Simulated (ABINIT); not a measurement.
# YbAs (Fm-3m) in ABINIT: settings compared

The runs below take YbAs through single point, with PBE, PBEsol, LDA.

Everything below comes from runs of ABINIT 10.8.3 (patched build). Logs are shortened: lines on timing, memory, paths and dates and some standing lists are left out, and cuts for length are marked. The log counts tension as positive stress, the text compression.

### Step 1. Starting point

It takes space group Fm-3m (No. 225, cubic). Conventional cell: a = 5.698 Å, b = 5.698 Å, c = 5.698 Å, α = 90.00°, β = 90.00°, γ = 90.00°. Yb (site symmetry m-3m) has 6 As at 2.85 Å as nearest neighbours. As (site symmetry m-3m) has 6 Yb at 2.85 Å as nearest neighbours.

### Step 2. Single point, PBE, collinear spin, ferromagnetic start

File run.abi:

```
# Pseudopotentials
pp_dirpath "./"
pseudos "Yb.GGA_PBE-JTH.xml, As.GGA_PBE-JTH.xml"

# Structure
acell 3*1.0
rprim
     0.0000000000     5.3838297291     5.3838297291
     5.3838297291     0.0000000000     5.3838297291
     5.3838297291     5.3838297291     0.0000000000
ntypat 2
znucl 70 33
natom 2
typat 1 2
xred
     0.0000000000     0.0000000000     0.0000000000
     0.5000000000     0.5000000000     0.5000000000

# Plane-wave basis
ecut 25.0
pawecutdg 47.0

# k points
kptopt 1
ngkpt 3 3 3
nshiftk 1
shiftk 0.0 0.0 0.0

# Exchange and correlation
ixc 11

# Bands and occupations
nband 27
occopt 3
tsmear 0.00183747

# Spin
nsppol 2
spinat
     0.0000000000     0.0000000000     1.0000000000
     0.0000000000     0.0000000000     0.0000000000

# SCF cycle
nstep 100
tolvrs 1.0e-9

# Output
iomode 3
prtwf 0
prtden 0
prteig 0
prtebands 0
enunit 1
```

Potentials or basis: JTH PAW PBE v2.0.

Launch:

```bash
> abinit run.abi > log 2>&1
```

run.abo:

```text
.Version 10.8.3 of ABINIT
 Symmetries : space group Fm -3 m (#225); Bravais cF (face-center cubic)
================================================================================
 Values of the parameters that define the memory need of the present run
     intxc =       0    ionmov =       0      iscf =      17    lmnmax =      32
     lnmax =       8     mgfft =      36  mpssoang =       4    mqgrid =    3001
     natom =       2  nloc_mem =       2    nspden =       2   nspinor =       1
    nsppol =       2      nsym =      48    n1xccc =       1    ntypat =       2
    occopt =       3   xclevel =       2
       mpw =        1866          nfft =       46656          nkpt =           4
 PAW method is used; the additional fine FFT grid is defined by:
   mgfftf=        48    nfftf =    110592
================================================================================
================================================================================

--------------------------------------------------------------------------------
------------- Echo of variables that govern the present computation ------------
--------------------------------------------------------------------------------
 -outvars: echo values of preprocessed input variables --------
            acell      1.0000000000E+00  1.0000000000E+00  1.0000000000E+00 Bohr
              amu      1.73040000E+02  7.49215900E+01
             ecut      2.50000000E+01 Hartree
           enunit           1
              ixc          11
         kptrlatt        3    0    0      0    3    0      0    0    3
          kptrlen      2.28416551E+01
            natom           2
            nband          27
            ngfft          36      36      36
          ngfftdg          48      48      48
             nkpt           4
           nspden           2
           nsppol           2
            nstep         100
             nsym          48
           ntypat           2
           occopt           3
        pawecutdg      4.70000000E+01 Hartree
         pawxcdev           0
           prtden           0
        prtebands           0
           prteig           0
            prtwf           0
            rprim      0.0000000000E+00  5.3838297291E+00  5.3838297291E+00
                       5.3838297291E+00  0.0000000000E+00  5.3838297291E+00
                       5.3838297291E+00  5.3838297291E+00  0.0000000000E+00
          spgroup         225
           spinat      0.0000000000E+00  0.0000000000E+00  1.0000000000E+00
                       0.0000000000E+00  0.0000000000E+00  0.0000000000E+00
           tolvrs      1.00000000E-09
           tsmear      1.83747000E-03 Hartree
            typat      1  2
           useylm           1
           xangst      0.0000000000E+00  0.0000000000E+00  0.0000000000E+00
                       2.8489999981E+00  2.8489999981E+00  2.8489999981E+00
            xcart      0.0000000000E+00  0.0000000000E+00  0.0000000000E+00
                       5.3838297291E+00  5.3838297291E+00  5.3838297291E+00
             xred      0.0000000000E+00  0.0000000000E+00  0.0000000000E+00
                       5.0000000000E-01  5.0000000000E-01  5.0000000000E-01
            znucl       70.00000   33.00000

================================================================================

 chkinp: Checking input parameters for consistency.

================================================================================
== DATASET  1 ==================================================================

--- !DatasetInfo
iteration_state: {dtset: 1, }
dimensions: {natom: 2, nkpt: 4, mband: 27, nsppol: 2, nspinor: 1, nspden: 2, mpw: 1866, }
cutoff_energies: {ecut:  25.0, pawecutdg:  47.0, }
electrons: {nelect:   3.90000000E+01, charge:   0.00000000E+00, occopt:   3.00000000E+00, tsmear:   1.83747000E-03, }
meta: {optdriver: 0, ionmov: 0, optcell: 0, iscf: 17, paral_kgb: 0, }
...

 Exchange-correlation functional for the present dataset will be:
  GGA: Perdew-Burke-Ernzerhof functional - ixc=11
  J.P.Perdew, K.Burke, M.Ernzerhof, PRL 77, 3865 (1996)

 Real(R)+Recip(G) space primitive vectors, cartesian coordinates (Bohr,Bohr^-1):
 R(1)=  0.0000000  5.3838297  5.3838297  G(1)= -0.0928707  0.0928707  0.0928707
 R(2)=  5.3838297  0.0000000  5.3838297  G(2)=  0.0928707 -0.0928707  0.0928707
 R(3)=  5.3838297  5.3838297  0.0000000  G(3)=  0.0928707  0.0928707 -0.0928707
 Unit cell volume ucvol=  3.1210731E+02 bohr^3
 Angles (23,13,12)=  6.00000000E+01  6.00000000E+01  6.00000000E+01 degrees

 Coarse grid specifications (used for wave-functions):

 getcut: wavevector=  0.0000  0.0000  0.0000  ngfft=  36  36  36
         ecut(hartree)=     25.000   => boxcut(ratio)=   2.10069

 Fine grid specifications (used for densities):

 getcut: wavevector=  0.0000  0.0000  0.0000  ngfft=  48  48  48
         ecut(hartree)=     47.000   => boxcut(ratio)=   2.04278

--- Pseudopotential description ------------------------------------------------
- pspini: atom type   1  psp file is ./Yb.GGA_PBE-JTH.xml
 Pseudopotential format is: paw10
 basis_size (lnmax)=  8 (lmn_size= 32), orbitals=   0   0   1   1   2   2   3   3
 Spheres core radius: rc_sph= 2.50225171
 Shapefunction is SIN type: shapef(r)=[sin(pi*r/rshp)/(pi*r/rshp)]**2
 Radius for shape functions =  2.30948513
 Compensation charge density is not taken into account in XC energy/potential

- pspini: atom type   2  psp file is ./As.GGA_PBE-JTH.xml
 Pseudopotential format is: paw10
 basis_size (lnmax)=  6 (lmn_size= 18), orbitals=   0   0   1   1   2   2
 Spheres core radius: rc_sph= 2.10391912
 Shapefunction is BESSEL type: shapef(r,l)=aa(1,l)*jl(q(1,l)*r)+aa(2,l)*jl(q(2,l)*r)
 Radius for shape functions =  1.70360438
 Compensation charge density is not taken into account in XC energy/potential

   4.61236145E+03                                ecore*ucvol(ha*bohr**3)
--------------------------------------------------------------------------------

================================================================================

--- !BeginCycle
iteration_state: {dtset: 1, }
solver: {iscf: 17, nstep: 100, nline: 4, wfoptalg: 10, }
tolerances: {tolvrs: 1.00E-09, }
...

     iter   Etot(hartree)      deltaE(h)  residm     nres2   difmagsph maxmagsph
 ETOT  1  -356.50177102697    -3.565E+02 1.453E+01 3.841E+01 7.031E-02 7.031E-02
 ETOT  2  -361.94312399380    -5.441E+00 4.991E-01 1.171E+02 1.073E+00 1.143E+00
 ETOT  3  -361.91533088584     2.779E-02 2.521E+00 3.820E+01 1.131E+00 4.227E-02
 ETOT  4  -361.82312504869     9.221E-02 7.282E-02 1.074E+01 1.539E-02 4.244E-02
 ETOT  5  -361.85894188223    -3.582E-02 7.237E-02 1.751E+01 1.619E-02 3.756E-02
 ETOT  6  -361.81580135852     4.314E-02 1.328E-01 3.756E+00 2.835E-02 3.987E-02
 ETOT  7  -361.80993986748     5.861E-03 3.110E-02 1.012E+00 3.744E-02 7.731E-02
 ETOT  8  -361.81213268268    -2.193E-03 8.090E-04 6.149E-01 1.573E-02 6.159E-02
 ETOT  9  -361.81224083372    -1.082E-04 7.468E-04 7.175E-01 4.725E-04 6.206E-02
 ETOT 10  -361.81384931209    -1.608E-03 1.282E-02 7.692E-01 3.516E-02 2.690E-02
[... 5 lines left out ...]
 ETOT 16  -361.81204193365    -7.598E-06 8.022E-04 2.338E-04 6.564E-04 8.641E-04
 ETOT 17  -361.81204307871    -1.145E-06 8.168E-05 2.238E-04 5.010E-04 3.630E-04
 ETOT 18  -361.81204274087     3.378E-07 2.032E-04 4.263E-05 5.371E-04 1.741E-04
 ETOT 19  -361.81204279676    -5.588E-08 2.295E-05 1.153E-05 1.691E-04 2.454E-05
 ETOT 20  -361.81204276023     3.652E-08 6.279E-05 1.043E-07 3.088E-05 5.541E-05
 ETOT 21  -361.81204276940    -9.172E-09 7.639E-06 3.912E-08 2.070E-05 3.472E-05
 ETOT 22  -361.81204276985    -4.452E-10 2.198E-05 5.386E-08 1.895E-05 1.577E-05
 ETOT 23  -361.81204276976     9.004E-11 2.844E-06 2.126E-09 7.437E-06 9.110E-06
 ETOT 24  -361.81204276983    -7.003E-11 8.300E-06 5.599E-09 6.804E-06 2.306E-06
 ETOT 25  -361.81204276983    -1.137E-13 2.135E-06 4.808E-10 1.538E-06 7.684E-07

 At SCF step   25       nres2   =  4.81E-10 < tolvrs=  1.00E-09 =>converged.

 Cartesian components of stress tensor (hartree/bohr^3)
  sigma(1 1)= -1.68164634E-04  sigma(3 2)=  0.00000000E+00
  sigma(2 2)= -1.68164634E-04  sigma(3 1)=  0.00000000E+00
  sigma(3 3)= -1.68164634E-04  sigma(2 1)=  0.00000000E+00

--- !ResultsGS
iteration_state: {dtset: 1, }
comment   : Summary of ground state results
lattice_vectors:
- [  0.0000000,   5.3838297,   5.3838297, ]
- [  5.3838297,   0.0000000,   5.3838297, ]
- [  5.3838297,   5.3838297,   0.0000000, ]
lattice_lengths: [   7.61389,    7.61389,    7.61389, ]
lattice_angles: [ 60.000,  60.000,  60.000, ] # degrees, (23, 13, 12)
lattice_volume:   3.1210731E+02
convergence: {deltae: -1.137E-13, res2:  4.808E-10, residm:  2.135E-06, diffor: null, }
etotal    :  -3.61812043E+02
entropy   :   0.00000000E+00
fermie    :   1.56914599E-01
cartesian_stress_tensor: # hartree/bohr^3
- [ -1.68164634E-04,   0.00000000E+00,   0.00000000E+00, ]
- [  0.00000000E+00,  -1.68164634E-04,   0.00000000E+00, ]
- [  0.00000000E+00,   0.00000000E+00,  -1.68164634E-04, ]
pressure_GPa:   4.9476E+00
xred      :
- [  0.0000E+00,   0.0000E+00,   0.0000E+00, Yb]
- [  5.0000E-01,   5.0000E-01,   5.0000E-01, As]
cartesian_forces: # hartree/bohr
- [ -0.00000000E+00,  -0.00000000E+00,  -0.00000000E+00, ]
- [ -0.00000000E+00,  -0.00000000E+00,  -0.00000000E+00, ]
force_length_stats: {min:   0.00000000E+00, max:   0.00000000E+00, mean:   0.00000000E+00, }
...

 Integrated electronic and magnetization densities in atomic spheres:
 ------------------------------------------------------------------------------------------------------------
 Radius=ratsph(iatom), smearing ratsm=  0.0000. Diff(up-dn)=approximate z local magnetic moment.
    Atom    Radius    up_density   dn_density  Total(up+dn)  Diff(up-dn)
    1 Yb   2.50225    10.928827    10.928827     21.857654    -0.000000
    2 As   2.10392     6.374290     6.374291     12.748580    -0.000001
 ------------------------------------------------------------------------------------------------------------
  Sum:                17.303117    17.303118     34.606235    -0.000001
 Total magnetization (from the atomic spheres):               -0.000001
 Total magnetization (exact up - dn):                         -0.000000

================================================================================

 ----iterations are completed or convergence reached----

 Mean square residual over all n,k,spin=   20.579E-09; max=  21.354E-07
 reduced coordinates (array xred) for    2 atoms
       0.000000000000      0.000000000000      0.000000000000
       0.500000000000      0.500000000000      0.500000000000
 rms dE/dt=  0.0000E+00; max dE/dt=  0.0000E+00; dE/dt below (all hartree)
    1       0.000000000000      0.000000000000      0.000000000000
    2       0.000000000000      0.000000000000      0.000000000000

 cartesian coordinates (angstrom) at end:
    1      0.00000000000000     0.00000000000000     0.00000000000000
    2      2.84899999808900     2.84899999808900     2.84899999808900

 cartesian forces (hartree/bohr) at end:
    1     -0.00000000000000    -0.00000000000000    -0.00000000000000
    2     -0.00000000000000    -0.00000000000000    -0.00000000000000
 frms,max,avg= 0.0000000E+00 0.0000000E+00   0.000E+00  0.000E+00  0.000E+00 h/b

 cartesian forces (eV/Angstrom) at end:
    1     -0.00000000000000    -0.00000000000000    -0.00000000000000
    2     -0.00000000000000    -0.00000000000000    -0.00000000000000
 frms,max,avg= 0.0000000E+00 0.0000000E+00   0.000E+00  0.000E+00  0.000E+00 e/A
 length scales=  1.000000000000  1.000000000000  1.000000000000 bohr
              =  0.529177210544  0.529177210544  0.529177210544 angstroms
 Fermi (or HOMO) energy (eV) =   4.26986   Average Vxc (eV)= -10.05879
 Eigenvalues (   eV  ) for nkpt=   4  k points, SPIN UP:
 kpt#   1, nband= 27, wtk=  0.03704, kpt=  0.0000  0.0000  0.0000 (reduced coord)
 -47.37721  -30.30055  -30.30055  -30.28817  -30.28817  -30.28817  -19.53230  -19.53230
 -19.53230   -7.06283    3.27725    3.27725    3.27725    3.66877    3.72815    3.72815
   3.72815    5.48998    5.48998    5.48998    6.57945    6.57945    6.57945    7.60563
   7.60563    8.04098   12.83863
 prteigrs : prtvol=0 or 1, do not print more k-points.

 Eigenvalues (   eV  ) for nkpt=   4  k points, SPIN DOWN:
 kpt#   1, nband= 27, wtk=  0.03704, kpt=  0.0000  0.0000  0.0000 (reduced coord)
 -47.37721  -30.30055  -30.30055  -30.28817  -30.28817  -30.28817  -19.53230  -19.53230
 -19.53230   -7.06283    3.27725    3.27725    3.27725    3.66877    3.72815    3.72815
   3.72815    5.48998    5.48998    5.48998    6.57945    6.57945    6.57945    7.60563
   7.60563    8.04098   12.83864
 prteigrs : prtvol=0 or 1, do not print more k-points.

--- !EnergyTerms
iteration_state     : {dtset: 1, }
comment             : Components of total free energy in Hartree
kinetic             :  1.48930067176668E+01
hartree             :  9.15770418957926E+01
xc                  : -6.95608730133663E+00
Ewald energy        : -2.06966157118809E+02
psp_core            :  1.47781268315925E+01
local_psp           : -2.14324888736498E+02
PAW spherical_terms : -5.48124674398485E+01
internal            : -3.61811425151441E+02
'-kT*entropy'       : -6.22983371335919E-04
total_energy        : -3.61812048134812E+02
total_energy_eV     : -9.84540739024584E+03
...

--- !EnergyTermsDC
iteration_state     : {dtset: 1, }
comment             : '"Double-counting" decomposition of free energy'
band_energy         : -1.71297752462194E+01
Ewald energy        : -2.06966157118809E+02
psp_core            :  1.47781268315925E+01
xc_dc               : -8.94955924943032E+01
PAW spherical_terms : -6.29980217587185E+01
internal            : -3.61811419786458E+02
'-kT*entropy'       : -6.22983371335919E-04
total_energy_dc     : -3.61812042769829E+02
total_energy_dc_eV  : -9.84540724425722E+03
...

--- !EnergyTermsWithPAWCore
iteration_state     : {dtset: 1, }
comment             : 'Components of total free energy, including PAW core contributions'
Total energy        : -1.63209174694882E+04
Total energy DC     : -1.63209174641232E+04
Total energy (eV)   : -4.44114789151023E+05
Total energy DC (eV): -4.44114789005034E+05
...

 Cartesian components of stress tensor (hartree/bohr^3)
  sigma(1 1)= -1.68164634E-04  sigma(3 2)=  0.00000000E+00
  sigma(2 2)= -1.68164634E-04  sigma(3 1)=  0.00000000E+00
  sigma(3 3)= -1.68164634E-04  sigma(2 1)=  0.00000000E+00

-Cartesian components of stress tensor (GPa)         [Pressure=  4.9476E+00 GPa]
- sigma(1 1)= -4.94757435E+00  sigma(3 2)=  0.00000000E+00
- sigma(2 2)= -4.94757435E+00  sigma(3 1)=  0.00000000E+00
- sigma(3 3)= -4.94757435E+00  sigma(2 1)=  0.00000000E+00

== END DATASET(S) ==============================================================
================================================================================

 -outvars: echo values of variables after computation  --------
            acell      1.0000000000E+00  1.0000000000E+00  1.0000000000E+00 Bohr
           etotal     -3.6181204277E+02
            fcart     -0.0000000000E+00 -0.0000000000E+00 -0.0000000000E+00
                      -0.0000000000E+00 -0.0000000000E+00 -0.0000000000E+00
            rprim      0.0000000000E+00  5.3838297291E+00  5.3838297291E+00
                       5.3838297291E+00  0.0000000000E+00  5.3838297291E+00
                       5.3838297291E+00  5.3838297291E+00  0.0000000000E+00
           strten     -1.6816463411E-04 -1.6816463411E-04 -1.6816463411E-04
                       0.0000000000E+00  0.0000000000E+00  0.0000000000E+00
           xangst      0.0000000000E+00  0.0000000000E+00  0.0000000000E+00
                       2.8489999981E+00  2.8489999981E+00  2.8489999981E+00
             xred      0.0000000000E+00  0.0000000000E+00  0.0000000000E+00
                       5.0000000000E-01  5.0000000000E-01  5.0000000000E-01
 Calculation completed.
```

Wall time 37 s (1 thread of Arm Neoverse V1, shared host); peak memory 0.17 GiB.

Results:

```yaml
Free_energy: -9845.4072 eV
Pressure: 4.9 GPa
Band_gap_on_the_k_mesh: none (metal or under the smearing width)
Net_moment: 0.00 μB per cell
Valence_electrons_inside_the_program's_atomic_spheres: Yb 21.86; As 12.75
```

Levels at points of the mesh, in eV from the Fermi level:
Spin up:
```csv
k point,band 15,band 16,band 17,band 18,band 19,band 20,band 21,band 22,band 23,band 24
"(0.00, 0.00, 0.00)",-0.54,-0.54,-0.54,1.22,1.22,1.22,2.31,2.31,2.31,3.34
```
Spin down:
```csv
k point,band 17,band 18,band 19,band 20,band 21,band 22
"(0.00, 0.00, 0.00)",-0.54,1.22,1.22,1.22,2.31,2.31
```

Caveat: the k mesh is coarse (spacing up to 0.64 Å⁻¹), so the values aren't converged; small starting moments can end in a higher magnetic state in this program; spin-orbit coupling is left out, which moves the levels of the heavy elements; without U or exact exchange the f levels are misplaced, which can close gaps and shift moments and volumes.

### Step 3. Single point, PBE, collinear spin, ferromagnetic start

File run.abi:

```
pp_dirpath "./"
pseudos "Yb.GGA_PBE-JTH.xml, As.GGA_PBE-JTH.xml"

acell 3*1.0 Angstrom
rprim
     0.0000000000     2.8490000000     2.8490000000
     2.8490000000     0.0000000000     2.8490000000
     2.8490000000     2.8490000000     0.0000000000
ntypat 2
znucl 70 33
natom 2
typat 1 2
xcart
     0.0000000000     0.0000000000     0.0000000000
     5.3838297291     5.3838297291     5.3838297291

ecut 25.0
pawecutdg 47.0

kptopt 1
ngkpt 6 6 6
nshiftk 1
shiftk 0.0 0.0 0.0

ixc 11

nband 27
occopt 3
tsmear 0.05 eV

nsppol 2
spinat
     0.0000000000     0.0000000000     1.0000000000
     0.0000000000     0.0000000000     0.0000000000

nstep 100
tolvrs 1.0e-9

iomode 3
prtwf 0
prteig 0
prtebands 0
prtvol 2
prtden 1
prtvha 1
prtvclmb 1
prtpot 1
```

Potentials or basis: JTH PAW PBE v2.0.

Launch:

```bash
> abinit run.abi > log 2>&1
```

It took 3 min on 1 thread of Arm Neoverse V1, shared host; peak memory 0.21 GiB.

The run converged. Its results:

```yaml
Free_energy: -9845.4305 eV
Pressure: 4.5 GPa
Band_gap_on_the_k_mesh: none (metal or under the smearing width)
Net_moment: 0.00 μB per cell
Valence_electrons_inside_the_program's_atomic_spheres: Yb 21.83; As 12.74
```

Levels at points of the mesh, in eV from the Fermi level:
Spin up:
```
           k point  band 16  band 17  band 18  band 19  band 20  band 21  band 22  band 23  band 24  band 25
(0.00, 0.00, 0.00)    -0.33    -0.33     1.59     1.59     1.59     2.73     2.73     2.73     3.74     3.74
(0.50, 0.00, 0.00)    -0.41    -0.38    -0.38    -0.33    -0.31     4.77     5.63     5.68     5.68     8.48
(0.50, 0.50, 0.00)    -0.39    -0.39    -0.30     0.41     0.41     0.54     4.16     5.03     6.72     6.72
```
Spin down:
```
           k point  band 16  band 17  band 18  band 19  band 20  band 21  band 22  band 23  band 24  band 25
(0.00, 0.00, 0.00)    -0.33    -0.33     1.59     1.59     1.59     2.73     2.73     2.73     3.74     3.74
(0.50, 0.00, 0.00)    -0.41    -0.38    -0.38    -0.33    -0.31     4.77     5.63     5.68     5.68     8.48
(0.50, 0.50, 0.00)    -0.39    -0.39    -0.30     0.41     0.41     0.54     4.16     5.03     6.72     6.72
```

Caveat: small starting moments can end in a higher magnetic state in this program; spin-orbit coupling is left out, which moves the levels of the heavy elements; without U or exact exchange the f levels are misplaced, which can close gaps and shift moments and volumes. The state reached can hang on the start; a lower one may exist.

(Continued in part 2 of 2.)
